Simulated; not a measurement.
A series in space group Pm-3m

All 5 crystals share space group Pm-3m (No. 221) and the same kinds of sites, 2 atoms in the primitive cell. They are database entries and needn't be the stable phases. The set is a selection: crystals with gaps under 0.25 eV or edges off the refined points were left out. Cells are relaxed by PAW under the functional.

Quantity: Kohn-Sham band edges (generalised Kohn-Sham for r²SCAN; the gap between refined extrema, the direct gap on the fine mesh). Level: r²SCAN, all-electron LAPW, scalar-relativistic.

```csv
crystal,cell (conventional),fine k mesh,smearing (eV)
CsH,a = 3.818 Å,10×10×10,none
CsCl,a = 4.140 Å,10×10×10,none
CsBr,a = 4.323 Å,10×10×10,none
RbAu,a = 4.098 Å,10×10×10,none
TlCl,a = 3.837 Å,10×10×10,none
```

**Question.** Rank them by gap, lowest first.
A. TlCl
B. CsH
C. RbAu
D. CsBr
E. CsCl

**Answer.** C (0.54 eV), A (2.51 eV), B (3.18 eV), D (5.19 eV), E (5.91 eV).

All values:

```tsv
crystal	gap (eV)	least direct gap (eV)	ε∞ without local fields (PAW)
CsH	3.18	3.18	3.40
CsCl	5.91	5.91	2.89
CsBr	5.19	5.19	3.05
RbAu	0.54	1.92	6.29
TlCl	2.51	2.51	5.23
```

Caveats: no spin-orbit coupling on heavy atoms; semilocal gaps are low, and light masses and ε∞ follow the gap (CsH, CsCl, CsBr, RbAu); other valleys lie close above the edge, and their spacing can be off by tenths of an eV (CsH); two errors of opposite sign act on the gap: semilocal levels put it low, and leaving out spin-orbit coupling puts it high by tenths of an eV (TlCl).

Time and hardware: 15 timed runs behind this (inputs of 2 atoms) took 4 to 85 s of wall time each (median 34 s), on one thread of various Arm Neoverse and Intel Xeon processors. Launch command: `dft run input.yaml --threads 1 --pin off --max-ram 3072MiB --backend cpu --events-out ev --progress --plain --runs-dir out`. The hosts were shared, and the program was a development build.
